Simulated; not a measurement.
## Ti₃AlN under pressure

Theory: DFT PBE, scalar-relativistic, plane waves, PAW. Settings: 420 eV plane-wave cutoff, Γ-centred 10×10×10 mesh, Fermi-Dirac smearing of 0.15 eV. No spin polarisation. Phonons by linear response, acoustic sum rule imposed.

Relaxed structure:
```cif
data_structure
_symmetry_space_group_name_H-M 'P 1'
_symmetry_Int_Tables_number 1
_cell_length_a 4.1309
_cell_length_b 4.1309
_cell_length_c 4.1309
_cell_angle_alpha 90.000
_cell_angle_beta 90.000
_cell_angle_gamma 90.000
_cell_volume 70.49
loop_
_atom_site_label
_atom_site_type_symbol
_atom_site_fract_x
_atom_site_fract_y
_atom_site_fract_z
_atom_site_occupancy
Ti1 Ti 0.50000 0.00000 0.50000 1
Ti2 Ti 0.50000 0.50000 0.00000 1
Ti3 Ti 0.00000 0.50000 0.50000 1
Al1 Al 0.00000 0.00000 0.00000 1
N1 N 0.50000 0.50000 0.50000 1
```

In a metal, frequencies and elastic constants depend on the k mesh and the smearing, soft modes and shear constants most. A semilocal functional can close a gap that the real compound has.

Optical modes at Γ (cm⁻¹) at zero pressure: 197, 252, 267, 627.

Under hydrostatic pressure the same modes lie at 211, 276, 300, 721 cm⁻¹. What is the pressure, and how much has the cell shrunk?

Results:

15 GPa; the volume is 7.7 % smaller.

Cost: 2 runs of about 3.5 core-minutes in all, on Intel Xeon 6975P-C (Granite Rapids) (shared hosts).